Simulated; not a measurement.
Notes on ZrAl$_{3}$

```yaml
crystal:
  lattice:
    - [0.00000, 4.02526, 0.00000]
    - [4.02526, 0.00000, 0.00000]
    - [2.01263, 2.01263, -8.68246]
  atoms:
    - { symbol: Al, position: [0.50000, 0.00000, 0.00000] }
    - { symbol: Al, position: [0.00000, 0.50000, 0.00000] }
    - { symbol: Al, position: [0.75000, 0.25000, 0.50000] }
    - { symbol: Al, position: [0.25000, 0.75000, 0.50000] }
    - { symbol: Al, position: [0.37510, 0.37510, 0.24980] }
    - { symbol: Al, position: [0.62490, 0.62490, 0.75020] }
    - { symbol: Zr, position: [0.11910, 0.11910, 0.76180] }
    - { symbol: Zr, position: [0.88090, 0.88090, 0.23820] }
```

Level: PBE, no spin polarisation; 420 eV; 9×9×9 Γ-centred mesh; fermi-dirac occupations (width 0.1 eV); the program, fixed geometry.

- Stress: The pressure is -0.7 GPa (compression positive), so with the atoms held at these fractions the cell would first shrink.
- Formation energy: -0.49 eV an atom against the elements' usual phases (free molecules for gases, crystals otherwise, with no correction for O₂ or N₂), so it is bound against them; other compounds may still compete. Relaxing would lower it.
- Charges: Bader charges in e: Zr +0.72, Al -0.29 to -0.21. In the mean Zr gives up most and Al takes most.
- At the Fermi level: It is a metal, with about 2.2 states/eV a cell as the mean within 0.25 eV of the Fermi level, mostly Zr d (57 %) and Al p (31 %).

Origin: a database entry at a rescaled volume.

Run time: the run behind this (8 atoms in its input) took 1.8 min of wall time on one thread (processor not recorded). The program was a development build.
